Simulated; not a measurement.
# CaCo2P2 (I4/mmm): reference runs

How does CaCo2P2 come out in PBE? The cell is run as given and disturbed.

All numbers are computed with an electronic-structure code; they aren't measurements. Logs are shortened: lines on timing, memory, paths and dates and some standing lists are left out, and cuts for length are marked.

## Step 1: The structure

It takes space group I4/mmm (No. 139, tetragonal). The conventional cell has a = 3.846 Å, b = 3.846 Å, c = 9.520 Å, α = 90.00°, β = 90.00°, γ = 90.00°. Around Co (site symmetry -4m2) lie 4 P at 2.22 Å. Around Ca (site symmetry 4/mmm) lie 8 P at 3.00 Å and 8 Co at 3.06 Å. P (site symmetry 4mm) has 4 Co at 2.22 Å as nearest neighbours.

The cell is a database's computed one.

## Step 2: Single point, PBE, collinear spin, ferromagnetic start

input.yaml reads:

```yaml
crystal:
  lattice:
    - [-1.922761238, 1.922761238, 4.7599417036]
    - [1.922761238, -1.922761238, 4.7599417036]
    - [1.922761238, 1.922761238, -4.7599417036]
  atoms:
    - { symbol: Co, position: [0.75, 0.25, 0.5], spin: 2.0 }
    - { symbol: Co, position: [0.25, 0.75, 0.5], spin: 2.0 }
    - { symbol: Ca, position: [0.0, 0.0, 0.0] }
    - { symbol: P, position: [0.3656701, 0.3656701, 0.0] }
    - { symbol: P, position: [0.6343299, 0.6343299, 0.0] }
hamiltonian:
  xc: pbe
  pseudopotentials: { kind: paw }
magnetization:
  spin_polarized: true
kpoints:
  mp_grid: { grid: [10, 10, 10] }
scf:
  occupations: { method: fermi_dirac, width: 0.05 }
output:
  forces: true
  stress: true
  eigenvalues: true
```

Potentials or basis: built-in PAW.

Started as:

```console
dft run input.yaml --threads 2 --pin off --max-ram 5120MiB --backend cpu --events-out ev --progress --plain --runs-dir out
```

Log:

```text
Warning: RAYON_NUM_THREADS=2 ignored (pool sized by the plan → 2); use --threads N
basis.fft_grid_basis auto: the FFT boxes are laid along the combinations [[1, 0, 1], [0, 1, 1], [0, 0, 1]] of the cell's own vectors, 3.846, 3.846 and 5.482 Å long. The dense box has 27×27×40 points. Along the cell's own vectors, as sized, it would have 40×40×40, 2.19 times as many. Of the 16 symmetry operations that the crystal satisfies within crystal.symmetry.tolerance (time reversal apart; of a slab, those that keep its plane) the dense box along the cell's own vectors carries 16, and the one as laid loses 12 of those. basis.fft_grid_basis: typed keeps the cell's own vectors: state it where this run's energies or levels are differenced outside the engine with another run's, or held beside a run that keeps those vectors.
Engine: dft, x86_64-unknown-linux-gnu
Pseudopotentials: kind: paw
Pseudopotential: Co, paw, valence charge 17, recommended cutoff 420 eV (normal), Co.paw
Pseudopotential: Ca, paw, valence charge 10, recommended cutoff 420 eV (normal), Ca.paw
Pseudopotential: P, paw, valence charge 5, recommended cutoff 420 eV (normal), P.paw
Functional definition: PBE
  parameter kappa = 0.804
  parameter beta = 0.06672455060314922
  exchange = pbe_x(kappa = kappa, mu = beta*pi^2/3)
  correlation = pbe_c(beta = beta)
Crystal: 5 atoms, lattice volume = 70.390 Å³
Basis set: ecut = 420 eV, 1371 PW (Γ), FFT grids on a1+a3, a2+a3, a3, exchange–correlation on 54×54×80 points (8 copies of the dense FFT grid, shifted against one another)
Bands: 35, of which v1, the nominal top of the filled ones, is band 27 counted from 1 (26 counted from 0)
Symmetry: 16 space group operations
Space group: I4/mmm (ITA 139), of the structure as read, at distance tolerance 4.1e-5 Å
Magnetic group: BNS 139.531 (UNI 1191), of the structure as read, at distance tolerance 4.1e-5 Å
k-points: 102 of 1000
Non-local potential: Co, projectors of the file, l = 0: 3, l = 1: 2, l = 2: 3, l = 3: 1
Non-local potential: Ca, projectors of the file, l = 0: 3, l = 1: 2, l = 2: 2
Non-local potential: P, projectors of the file, l = 0: 2, l = 1: 2, l = 2: 2
PAW form: soft (Blöchl's): semilocal exchange-correlation on the pseudo side does not see the compensation charge
PAW one-centre angular grid: Co, 590 points (default); XC on 64 Gauss nodes
PAW one-centre angular grid: Ca, 110 points (default); XC on 64 Gauss nodes
PAW one-centre angular grid: P, 110 points (default); XC on 64 Gauss nodes
Initial density: superposition of atomic densities (chi_scale 0.1, normalization cell, long waves kept (reshape's long-wave potential 0.00 eV rms))
Starting moments: Σ|m| = 4 μB on 2 of 5 sites
Initial wavefunctions: pseudopotential atomic-orbital guess
Functional: x = pbe(κ = 0.804, μ = 0.2195149727645171), c = pbe(β = 0.06672455060314922)
SCF iter   1: F=—  HF=-13588.003637 eV  |F-HF|=—  |Δ(HF+E_count)|=         —  Δρ=1.96e-1 (↑1.96e-1 ↓3.44e-2)  dr2=2.09e1  dr2_m=6.62e0  M=0.958 μB ∫|m|=1.460 μB  β_m=0.30  ethr=3.10e-3  ⟨swp⟩=8.0  Hψ=34844  notcnv=0  defer=8
Mixer restart at iter 1: flushing history
preconditioner: auto → Kerker (q_TF=auto, 2.610 Å⁻¹)  [metal: Δε(μ)=0.000 eV  Ē_g=10.038 eV  σ=0.050 eV  W_gap=0.00  n_scr=22 (ndim 8)  ℏωp=26.6 eV  f_vac=0.000  D(μ)=5.39/eV (n_scr^D=76)]
spin=Collinear: Kerker preconditioning applied to the charge; magnetization (m = ρ↑ − ρ↓) channel mixes plain (no charge-response kernel on spin).
SCF iter   2: F=—  HF=-13581.186453 eV  |F-HF|=—  |Δ(HF+E_count)|=    6.82e0  Δρ=6.13e-2 (↑5.26e-2 ↓6.13e-2)  dr2=7.18e-1  dr2_m=1.94e0  M=1.433 μB ∫|m|=1.729 μB  β_m=0.35  ethr=3.10e-3  ⟨swp⟩=3.1  Hψ=16742  notcnv=0  defer=282
SCF iter   3: F=—  HF=-13582.643039 eV  |F-HF|=—  |Δ(HF+E_count)|=    1.46e0  Δρ=4.74e-2 (↑3.25e-2 ↓4.74e-2)  dr2=3.33e-1  dr2_m=9.71e-1  M=1.357 μB ∫|m|=1.598 μB  β_m=0.67  ethr=1.33e-3  ⟨swp⟩=2.1  Hψ=12325  notcnv=0  defer=314
SCF iter   4: F=—  HF=-13584.951243 eV  |F-HF|=—  |Δ(HF+E_count)|=    2.31e0  Δρ=2.57e-2 (↑1.79e-2 ↓2.57e-2)  dr2=1.38e0  dr2_m=1.04e-2  M=1.227 μB ∫|m|=1.347 μB  β_m=0.81  ethr=6.16e-4  ⟨swp⟩=3.0  Hψ=14973  notcnv=0  defer=314
SCF iter   5: F=—  HF=-13584.768746 eV  |F-HF|=—  |Δ(HF+E_count)|=   1.82e-1  Δρ=1.91e-2 (↑9.69e-3 ↓1.91e-2)  dr2=3.19e-1  dr2_m=1.67e-2  M=1.166 μB ∫|m|=1.272 μB  β_m=0.88  ethr=6.16e-4  ⟨swp⟩=3.2  Hψ=16276  notcnv=0  defer=327
SCF iter   6: F=—  HF=-13584.842870 eV  |F-HF|=—  |Δ(HF+E_count)|=   7.41e-2  Δρ=4.74e-3 (↑3.31e-3 ↓4.74e-3)  dr2=2.43e-2  dr2_m=4.09e-4  M=1.192 μB ∫|m|=1.309 μB  β_m=0.94  ethr=5.91e-4  ⟨swp⟩=2.1  Hψ=11202  notcnv=0  defer=327
SCF iter   7: F=—  HF=-13584.850602 eV  |F-HF|=—  |Δ(HF+E_count)|=   7.73e-3  Δρ=6.75e-4 (↑3.02e-4 ↓6.75e-4)  dr2=8.51e-4  dr2_m=6.36e-5  M=1.198 μB ∫|m|=1.321 μB  β_m=0.97  ethr=4.50e-5  ⟨swp⟩=2.0  Hψ=14036  notcnv=0  defer=327
SCF iter   8: F=—  HF=-13584.850635 eV  |F-HF|=—  |Δ(HF+E_count)|=   3.34e-5  Δρ=5.71e-4 (↑5.71e-4 ↓5.28e-4)  dr2=5.88e-4  dr2_m=5.11e-7  M=1.196 μB ∫|m|=1.319 μB  β_m=0.98  ethr=1.58e-6  ⟨swp⟩=2.0  Hψ=9126  notcnv=0  defer=327
SCF iter   9: F=—  HF=-13584.850629 eV  |F-HF|=—  |Δ(HF+E_count)|=   6.26e-6  Δρ=2.61e-4 (↑2.61e-4 ↓2.32e-4)  dr2=1.16e-4  dr2_m=3.18e-7  M=1.196 μB ∫|m|=1.319 μB  β_m=0.99  ethr=1.09e-6  ⟨swp⟩=1.5  Hψ=7332  notcnv=0  defer=327
SCF iter  10: F=—  HF=-13584.850626 eV  |F-HF|=—  |Δ(HF+E_count)|=   2.40e-6  Δρ=4.22e-5 (↑4.22e-5 ↓3.19e-5)  dr2=2.70e-6  dr2_m=2.23e-8  M=1.196 μB ∫|m|=1.319 μB  β_m=1.00  ethr=2.14e-7  ⟨swp⟩=2.0  Hψ=8649  notcnv=0  defer=327
SCF iter  11: F=—  HF=-13584.850621 eV  |F-HF|=—  |Δ(HF+E_count)|=   5.70e-6  Δρ=6.68e-6 (↑6.68e-6 ↓3.70e-6)  dr2=7.04e-8  dr2_m=2.34e-9  M=1.196 μB ∫|m|=1.319 μB  β_m=0.94  ethr=4.99e-9  ⟨swp⟩=2.2  Hψ=10294  notcnv=0  defer=327
SCF iter  12: F=-13584.850621 eV  HF=-13584.850621 eV  |F-HF|=7.39e-9  |Δ(HF+E_count)|=   2.10e-9  Δρ=2.06e-6 (↑2.06e-6 ↓2.00e-6)  dr2=7.24e-9  dr2_m=4.54e-12  M=1.196 μB ∫|m|=1.319 μB  ethr=1.30e-10  ⟨swp⟩=8.7  Hψ=32184  notcnv=0
SCF 1 converged in 12 iterations: F = -13584.850621 eV  dr2 = 7.24e-9
SCF converged after 12 iterations
Magnetization: 1.1961 μB (27.5981 up, 26.4019 down)
Absolute magnetization: 1.3198 μB (∫|ρ↑−ρ↓|, with the PAW one-centre terms)
Spin contamination: 0.0268 ħ² per cell (⟨S²⟩ above its minimum at these occupations)
Per-site moments (μB) at R_I (Å): [(0.5843198799097908, 0.9139995725250651), (0.5843198799097902, 0.9139995725250651), (0.006882604266984585, 1.2395171138179542), (0.00717853344041715, 0.9139995725250651), (0.007178533440416905, 0.9139995725250651)]
Free energy (F): -13584.850621 eV
Harris-Foulkes:  -13584.850621 eV  (|F-HF|=7.39e-9)
Internal energy: -13584.830596 eV  (E = F + TS)
E sigma→0 (E₀):  -13584.840608 eV
Entropy (-TS):   -0.020025 eV (-4.005 meV/atom)
Fermi energy:    13.695698 eV
--- Per-component energies (eV) ---
  E_band       = -673.969896
  E_kinetic    = 1341.866158
  E_local      = -8736.723494  (includes V_loc(G=0)·N_el)
  E_nonlocal   = 1042.824533
  E_hartree    = 3727.153450
  E_xc         = -584.254991
  E_vxc        = -711.377493  (∫ρ·V_xc dr)
  E_paw        = -5031.602114  (= ΣΔE_a)
  E_vpaw       = -1064.857102  (= ΣTr[D̂ρ^β])
  E_aug_tail   = 0.000157  (compensation charges beyond the density's cutoff)
  E_ewald      = -5344.094295
  E_smearing   = -0.020025  (= −TS)
  E_closure    = 0.000000  (closes the sum)
  Σ components = -13584.850621   (vs F -13584.850621, Δ=0.00e0)
--- Forces (eV/Å), atoms counted from 1 ---
  atom   1  Co     0.00000000    -0.00000000     0.00000000
  atom   2  Co     0.00000000     0.00000000     0.00000000
  atom   3  Ca    -0.00000000     0.00000000    -0.00000000
  atom   4  P      0.00000000    -0.00000000     0.42142807
  atom   5  P      0.00000000    -0.00000000    -0.42142807
  max |Σ_I F_I| component: 6.42e-17 eV/Å
--- Stress (GPa, compression-positive) ---
        2.134056       0.000000       0.000000
        0.000000       2.134056       0.000000
        0.000000      -0.000000       2.952933
  P = ⅓ Tr σ = 2.4070 GPa (24.070 kbar)
--- Band table (eV; the first three rows and the last of 204) ---
  k-point 0 ↑: bands = ["-81.6955", "-81.6839", "-45.1423", "-45.1423", "-45.0774", "-45.0774", "-44.7910", "-44.7771", "-26.6225", "-7.7148", "-7.6929", "-7.6929", "0.1580", "3.5101", "6.7809", "9.1926", "9.1926", "9.8894", "9.9200", "10.0890", "10.0890", "11.9702", "12.0775", "12.3465", "12.5842", "12.5842", "12.7546", "14.2721", "14.9852", "14.9852", "17.5630", "17.7286", "17.8184", "17.8656", "18.6567"]
  k-point 1 ↑: bands = ["-81.6950", "-81.6845", "-45.1431", "-45.1356", "-45.0844", "-45.0768", "-44.7903", "-44.7778", "-26.6210", "-7.7115", "-7.7091", "-7.7030", "0.3155", "3.4867", "6.9085", "8.9058", "9.2114", "9.7140", "9.9424", "10.0464", "10.1790", "11.9136", "12.0453", "12.2298", "12.2849", "12.4794", "13.0267", "13.7385", "14.4974", "15.8412", "17.5095", "17.7534", "18.4199", "18.5246", "18.8868"]
  k-point 2 ↑: bands = ["-81.6936", "-81.6860", "-45.1451", "-45.1178", "-45.1026", "-45.0752", "-44.7885", "-44.7795", "-26.6171", "-7.7458", "-7.7296", "-7.7032", "0.7325", "3.4396", "7.1319", "8.4801", "8.8767", "9.2581", "10.0927", "10.2634", "10.3562", "11.7708", "11.8754", "11.9937", "12.0816", "12.2426", "13.1825", "13.1981", "13.9412", "17.1903", "17.3561", "17.8611", "18.0270", "18.5825", "18.9535"]
  k-point 101 ↓: bands = ["-80.9860", "-80.9740", "-44.3743", "-44.3743", "-44.3077", "-44.3077", "-44.2543", "-44.2399", "-26.6161", "-7.7424", "-7.6835", "-7.6835", "1.3926", "1.5583", "7.7538", "9.6171", "9.6171", "9.7708", "9.7708", "10.5103", "10.8306", "11.7435", "12.7060", "13.1058", "13.1058", "13.6992", "13.9526", "15.3495", "15.3993", "16.6464", "16.6464", "16.9407", "17.6842", "18.3572", "18.5744"]
```

Run time: 28 s. Hardware: 2 threads of Intel Xeon at 2.70GHz, shared host; peak memory 0.67 GiB.

Results:

| Property | Result |
| --- | --- |
| Free energy | -13584.8506 eV |
| Pressure | 2.4 GPa |
| Largest force | 0.421 eV/Å |
| Band gap on the k mesh | none (metal or under the smearing width) |
| Net moment | 1.20 μB per cell |
| Absolute moment | 1.32 μB per cell |
| Site moments | Co +0.58; Ca +0.01; P +0.01 μB |

Forces in eV/Å, atoms in the order of the input:
```
Co   0.000  0.000  0.000
Co   0.000  0.000  0.000
Ca   0.000  0.000  0.000
P    0.000  0.000  0.421
P    0.000  0.000 -0.421
```

Levels at points of the mesh, in eV from the Fermi level:
Spin up:
```tsv
k point	band 23	band 24	band 25	band 26	band 27	band 28	band 29	band 30	band 31	band 32
(0.00, 0.00, 0.00)	-1.62	-1.35	-1.11	-1.11	-0.94	0.58	1.29	1.29	3.87	4.03
(0.00, 0.00, -0.50)	-2.48	-1.70	-1.55	-1.53	-1.33	-0.58	-0.48	0.69	4.41	4.47
(0.00, -0.50, 0.00)	-2.28	-2.23	-1.81	-1.26	-0.05	0.86	1.35	1.47	3.33	3.41
(-0.50, -0.50, -0.50)	-1.33	-0.98	-0.98	-0.94	-0.03	1.35	1.45	2.69	2.69	3.06
```
Spin down:
| k point | band 22 | band 23 | band 24 | band 25 | band 26 | band 27 | band 28 | band 29 | band 30 | band 31 |
| --- | --- | --- | --- | --- | --- | --- | --- | --- | --- | --- |
| (0.00, 0.00, 0.00) | -1.18 | -1.15 | -1.02 | -0.75 | -0.75 | 0.26 | 0.59 | 1.57 | 1.57 | 3.94 |
| (0.00, 0.00, -0.50) | -2.21 | -1.88 | -1.45 | -1.14 | -1.11 | -1.08 | 0.35 | 0.48 | 0.84 | 4.56 |
| (0.00, -0.50, 0.00) | -1.87 | -1.87 | -1.81 | -1.30 | -0.92 | 0.41 | 1.09 | 1.60 | 1.95 | 3.42 |
| (-0.50, -0.50, -0.50) | -1.95 | -0.99 | -0.59 | -0.59 | 0.00 | 0.26 | 1.65 | 1.70 | 2.95 | 2.95 |

## Step 3: Single point, PBE, collinear spin, ferromagnetic start (atoms moved at random, drawn with an rms of 0.05 Å)

input.yaml reads:

```yaml
crystal:
  lattice:
    - [-1.922761238, 1.922761238, 4.7599417036]
    - [1.922761238, -1.922761238, 4.7599417036]
    - [1.922761238, 1.922761238, -4.7599417036]
  atoms:
    - { symbol: Co, position: [0.760668, 0.255149, 0.509958], spin: 2.0 }
    - { symbol: Co, position: [0.232471, 0.739569, 0.466547], spin: 2.0 }
    - { symbol: Ca, position: [0.00811, 0.004375, 0.013437] }
    - { symbol: P, position: [0.377275, 0.364077, 0.009496] }
    - { symbol: P, position: [0.65291, 0.643119, 0.023483] }
hamiltonian:
  xc: pbe
  pseudopotentials: { kind: paw }
magnetization:
  spin_polarized: true
kpoints:
  mp_grid: { grid: [10, 10, 10] }
scf:
  occupations: { method: fermi_dirac, width: 0.05 }
output:
  forces: true
  stress: true
  eigenvalues: true
```

Potentials or basis: built-in PAW.

Started as:

```console
dft run input.yaml --threads 2 --pin off --max-ram 5120MiB --backend cpu --events-out ev --progress --plain --runs-dir out
```

Log:

```text
Warning: RAYON_NUM_THREADS=2 ignored (pool sized by the plan → 2); use --threads N
basis.fft_grid_basis auto: the FFT boxes are laid along the combinations [[1, 0, 1], [0, 1, 1], [0, 0, 1]] of the cell's own vectors, 3.846, 3.846 and 5.482 Å long. The dense box has 27×27×40 points. Along the cell's own vectors, as sized, it would have 40×40×40, 2.19 times as many. basis.fft_grid_basis: typed keeps the cell's own vectors: state it where this run's energies or levels are differenced outside the engine with another run's, or held beside a run that keeps those vectors.
[... 10 set-up lines as earlier in the session ...]
Crystal: 5 atoms, lattice volume = 70.390 Å³
[... 58 lines left out ...]
  E_aug_tail   = 0.000152  (compensation charges beyond the density's cutoff)
  E_ewald      = -5332.023723
  E_smearing   = -0.020169  (= −TS)
  E_closure    = 0.000000  (closes the sum)
  Σ components = -13584.713201   (vs F -13584.713201, Δ=0.00e0)
--- Forces (eV/Å), atoms counted from 1 ---
  atom   1  Co    -0.05680942    -0.17576726    -0.22064611
  atom   2  Co     0.62713907     1.59818004     0.04880581
  atom   3  Ca    -0.08215097     0.00077421     0.19007493
  atom   4  P     -0.25905564    -0.19503201     0.63166946
  atom   5  P     -0.22911776    -1.22813847    -0.64990354
  max |Σ_I F_I| component: 1.65e-5 eV/Å
--- Stress (GPa, compression-positive) ---
        2.908944       0.152043      -0.366405
        0.152043       4.253844       1.857148
       -0.366405       1.857147       4.222671
  P = ⅓ Tr σ = 3.7952 GPa (37.952 kbar)
--- Band table (eV; the first three rows and the last of 1008) ---
  k-point 0 ↑: bands = ["-81.7082", "-81.6933", "-45.1651", "-45.1583", "-45.1006", "-45.0855", "-44.7982", "-44.7779", "-26.6308", "-7.7243", "-7.7001", "-7.6996", "0.1582", "3.4884", "6.8049", "9.1312", "9.1742", "9.8142", "9.8979", "10.0612", "10.1277", "11.9712", "12.0819", "12.2841", "12.5547", "12.6173", "12.7277", "14.2669", "15.0196", "15.0211", "17.5693", "17.6942", "17.8178", "17.8392", "18.6760"]
  k-point 1 ↑: bands = ["-81.7078", "-81.6938", "-45.1646", "-45.1540", "-45.1010", "-45.0903", "-44.7977", "-44.7783", "-26.6293", "-7.7217", "-7.7152", "-7.7101", "0.3161", "3.4644", "6.9317", "8.8714", "9.1835", "9.6697", "9.8896", "10.0243", "10.2085", "11.8964", "12.0537", "12.1673", "12.2734", "12.4929", "12.9961", "13.7537", "14.5233", "15.8599", "17.4669", "17.7838", "18.4255", "18.4900", "18.8999"]
  k-point 2 ↑: bands = ["-81.7066", "-81.6950", "-45.1661", "-45.1436", "-45.1065", "-45.0947", "-44.7965", "-44.7794", "-26.6255", "-7.7526", "-7.7366", "-7.7124", "0.7350", "3.4158", "7.1491", "8.4652", "8.8427", "9.2432", "10.0529", "10.2239", "10.3717", "11.7285", "11.8782", "11.9557", "12.0794", "12.2315", "13.1306", "13.2292", "13.9689", "17.1723", "17.3323", "17.8900", "18.0278", "18.5922", "18.9236"]
  k-point 503 ↓: bands = ["-81.0078", "-80.9913", "-44.4401", "-44.3990", "-44.3568", "-44.3227", "-44.2540", "-44.2133", "-26.6246", "-7.7515", "-7.6912", "-7.6908", "1.3570", "1.5956", "7.7278", "9.5557", "9.5839", "9.7420", "9.7702", "10.4892", "10.8147", "11.7480", "12.6615", "13.0757", "13.1075", "13.7550", "13.9026", "15.3309", "15.3744", "16.5571", "16.6636", "16.9421", "17.7110", "18.3649", "18.5643"]
```

Run time: 4 min. Hardware: 2 threads of Intel Xeon at 2.70GHz, shared host; peak memory 1.8 GiB.

Results:

- Free energy: -13584.7132 eV
- Pressure: 3.8 GPa
- Largest force: 1.718 eV/Å
- Band gap on the k mesh: none (metal or under the smearing width)
- Net moment: 1.19 μB per cell
- Absolute moment: 1.30 μB per cell
- Site moments: Co +0.58, +0.56; Ca +0.01; P +0.01 μB

Forces on the atoms (eV/Å):
```
Co  -0.057 -0.176 -0.221
Co   0.627  1.598  0.049
Ca  -0.082  0.001  0.190
P   -0.259 -0.195  0.632
P   -0.229 -1.228 -0.650
```

Levels at points of the mesh, in eV from the Fermi level:
Spin up:
```csv
k point,band 25,band 26,band 27,band 28,band 29,band 30
"(0.00, 0.00, 0.00)",-1.14,-1.08,-0.97,0.57,1.32,1.32
"(0.00, 0.00, -0.50)",-1.61,-1.55,-1.29,-0.59,-0.51,0.67
"(0.00, -0.50, 0.00)",-1.81,-1.31,-0.01,0.89,1.25,1.42
"(0.00, -0.50, -0.50)",-1.85,-1.36,0.06,0.86,1.23,1.35
"(-0.50, 0.00, 0.00)",-1.80,-1.18,-0.14,0.86,1.36,1.66
"(-0.50, 0.00, -0.50)",-1.79,-1.23,-0.09,0.84,1.42,1.55
"(-0.50, -0.50, 0.00)",-1.58,-1.49,-1.34,-0.63,-0.48,0.69
"(-0.50, -0.50, -0.50)",-0.96,-0.96,0.02,1.33,1.42,2.62
```
Spin down:
| k point | band 23 | band 24 | band 25 | band 26 | band 27 | band 28 | band 29 | band 30 |
| --- | --- | --- | --- | --- | --- | --- | --- | --- |
| (0.00, 0.00, 0.00) | -1.16 | -1.07 | -0.78 | -0.74 | 0.21 | 0.59 | 1.59 | 1.59 |
| (0.00, 0.00, -0.50) | -1.93 | -1.50 | -1.26 | -1.11 | -1.01 | 0.33 | 0.44 | 0.83 |
| (0.00, -0.50, 0.00) | -1.84 | -1.81 | -1.31 | -0.95 | 0.44 | 1.14 | 1.51 | 1.86 |
| (0.00, -0.50, -0.50) | -1.85 | -1.85 | -1.34 | -1.00 | 0.48 | 1.11 | 1.55 | 1.75 |
| (-0.50, 0.00, 0.00) | -1.82 | -1.75 | -1.29 | -0.84 | 0.33 | 1.09 | 1.61 | 2.11 |
| (-0.50, 0.00, -0.50) | -1.83 | -1.78 | -1.28 | -0.88 | 0.37 | 1.07 | 1.66 | 2.00 |
| (-0.50, -0.50, 0.00) | -1.91 | -1.47 | -1.21 | -1.13 | -1.04 | 0.26 | 0.47 | 0.88 |
| (-0.50, -0.50, -0.50) | -1.04 | -0.62 | -0.59 | 0.06 | 0.20 | 1.63 | 1.68 | 2.86 |
